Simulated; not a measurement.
## TiSi under changes of volume

One of the cells (14.684 Å³/atom); the others are scaled copies at fixed shape and fractional positions:

```
CELL_PARAMETERS angstrom
3.79895 0.00000 0.00000
0.00000 1.80670 2.13948
0.00000 -1.80670 2.13948
ATOMIC_POSITIONS crystal
Ti 0.00000 0.04484 0.04484
Si 0.50000 0.55666 0.55666
```

The cell comes from a database or a generator and needn't be the stable form of this composition.

```yaml
Program: an electronic-structure code
Functional: PBEsol
Potentials_or_basis: built-in PAW
Cutoff: "420 eV (not typed: the program's choice for these potentials)"
k_mesh: 7 × 10 × 10
Occupations: fermi-dirac, width 0.05 eV
Spin: no spin polarisation
```

```csv
volume (Å³/atom),energy over the lowest point (meV/atom),pressure (GPa),largest force (eV/Å)
13.803,?,?,?
14.097,0.00,1.3,0.054
14.391,0.49,-1.7,0.048
14.684,6.25,-4.5,0.042
14.978,16.76,-6.9,0.036
15.272,31.55,-9.1,0.029
15.566,50.19,-11.1,0.024
```

**Question.** What does the run at 13.803 Å³/atom give?

**Answer.** Energy over the lowest point 5.31 meV/atom; pressure 4.6 GPa; largest force 0.060 eV/Å.

Worked out: A Birch-Murnaghan fit of order 3 (a polynomial in V^(-2/3)) to the other rows has its minimum at 14.22 Å³/atom with B0 = V·E''(V) = 148 GPa and B' = 4.2 at fixed shape and positions, which overstates the stiffness. It gives 5.38 meV/atom at 13.803 Å³/atom, against the run's 5.31, and -dE/dV = 4.7 GPa, against 4.6.

Energies are extrapolated to zero smearing.

Caveats: the PAW data sets come from PBE, with cores solved anew for the run's functional, which leaves a small shift of forces and pressure.

Time and hardware: 7 timed runs behind this (PBEsol single point; inputs of 2 atoms) took 3.1 to 4.7 s of wall time each (median 3.4 s), on one thread of Intel Xeon at 2.3 GHz. Launch command: `dft run input.yaml --threads 1 --pin off --max-ram 3584MiB --backend cpu --events-out ev --progress --plain --runs-dir out`. The hosts were shared, so the times are rough. The program was a development build.
